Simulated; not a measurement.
## Calculated ⁸⁵Rb NMR of the central transition for RbAlBr₄

Cell: a Materials Project structure (computed, not necessarily an observed phase).

Space group Pnma (No. 62); a = 11.8282, b = 7.5300, c = 9.8772 Å.

```csv
site,Wyckoff,site symmetry,x,y,z
Rb,4c,.m.,0.1809,0.2500,0.6652
Al,4c,.m.,0.0622,0.2500,0.1905
Br9,4c,.m.,0.3858,0.2500,0.4061
Br13,4c,.m.,0.2066,0.2500,0.0347
Br17,8d,1,0.0807,0.0016,0.3269
```

One atom of each set is listed.

Computed with an electronic-structure code: DFT, PBE, plane waves and PAW, scalar-relativistic, 420 eV cutoff, Γ-centred 3×4×3 k-points, Fermi–Dirac smearing 0.02 eV.

⁸⁵Rb has I = 5/2 and Q = 276.0 mb (Pyykkö 2018); at 14.1 T its Larmor frequency is ν₀ = 58.2 MHz. Only the quadrupole interaction is simulated: positions count from each site's isotropic chemical shift, and J coupling is left out, as are shift anisotropy and dipolar coupling, which fast spinning averages.

Simulated pattern of one Rb site (fast magic-angle spinning, Gaussian broadening 0.5 kHz):

```
offset (kHz)  height
      -14.54       0
      -13.89       5
      -13.25       9
      -12.60       9
      -11.96       9
      -11.31      14
      -10.67      28
      -10.02      32
       -9.38      35
       -8.73      41
       -8.09      59
       -7.44     100
       -6.80      77
       -6.15      70
       -5.51      71
       -4.86      83
       -4.22      92
       -3.57      68
       -2.92      57
       -2.28      50
       -1.63      46
       -0.99      41
       -0.34      15
        0.30       0
```

(1) Which |C_Q| and η does the pattern imply?

## Answers

(1) The pattern spans 13.5 kHz before broadening and its centre of gravity is at -5.80 kHz, which fixes P_Q; the places of the horns and steps fix η. That gives P_Q = 7.50 MHz, |C_Q| = 7.19 MHz and η = 0.52. The sign of C_Q can't be read from the pattern.

Without spin–orbit coupling (the program notes it for Rb) the gradients can shift by some per cent, and by up to a factor of two, as the program warns.

The run behind this (24 atoms in its input) took 1.8 min of wall time on one thread of Intel Xeon Platinum 8175M (Skylake/Cascade Lake). The command was `dft run input.yaml --threads 1 --pin off --max-ram 2560MiB --backend cpu --events-out ev --progress --plain --runs-dir out`. The host was shared, so the time is rough. The program was a development build.
